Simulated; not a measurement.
# TiBr2: single point with HSE06 form with a typed share of exact exchange

Crystal: TiBr2.

```
Br Ti
1.0
     3.62900    0.00000    0.00000
    -1.81450    3.14281    0.00000
     0.00000    0.00000    6.49200
Br Ti
2 1
Cartesian
  1.8145 1.0476 4.8690
  0.0000 2.0952 1.6230
  0.0000 0.0000 0.0000
```

```json
{
 "Program": "unnamed code",
 "Task": "single point",
 "Functional": "HSE06 form with a typed share of exact exchange",
 "Potentials or basis": "built-in PAW",
 "Cutoff": "420 eV (not typed: the program's choice for these potentials)",
 "k mesh": "4 × 4 × 2",
 "Occupations": "fermi-dirac, width 0.05 eV",
 "Spin": "no spin polarisation"
}
```

```
Pressure               : -2.1 GPa
Largest force          : 0.306 eV/Å
Band gap on the k mesh : none (metal or under the smearing width)
```

Forces on the atoms (eV/Å):
```
Br   0.000  0.000  0.306
Br   0.000  0.000 -0.306
Ti   0.000  0.000  0.000
```

Stress tensor (GPa, compression positive):
```
-2.81  0.00  0.00
 0.00 -2.81  0.00
 0.00  0.00 -0.78
```

Levels at points of the mesh, in eV from the Fermi level:
| k point | band 9 | band 10 | band 11 | band 12 | band 13 | band 14 | band 15 | band 16 | band 17 |
| --- | --- | --- | --- | --- | --- | --- | --- | --- | --- |
| (0.00, 0.00, 0.00) | -5.00 | -4.42 | -3.84 | -3.84 | -0.30 | -0.30 | -0.17 | 1.70 | 1.70 |
| (0.00, 0.00, -0.50) | -4.94 | -4.94 | -3.94 | -3.94 | -0.31 | -0.31 | 0.06 | 1.82 | 1.82 |
| (0.00, -0.50, 0.00) | -5.99 | -5.76 | -5.25 | -5.02 | -1.13 | 0.89 | 1.24 | 2.08 | 2.36 |
| (0.00, -0.50, -0.50) | -5.82 | -5.41 | -5.25 | -4.83 | -1.18 | 0.89 | 1.25 | 1.89 | 2.58 |

It took 17 s on 2 threads of Intel(R) Xeon(R) Processor @ 2.70GHz, with other jobs on the host, peak memory 0.74 GiB.

Caveat: the k mesh is coarse (spacing up to 0.50 Å⁻¹), so the values aren't converged, least of all with exact exchange; the cell's inner coordinates are idealised or old, which leaves forces on the atoms; the PAW data sets come from PBE, with cores solved anew for the run's functional, which leaves a small shift of forces and pressure; the thresholds are loose for stress.
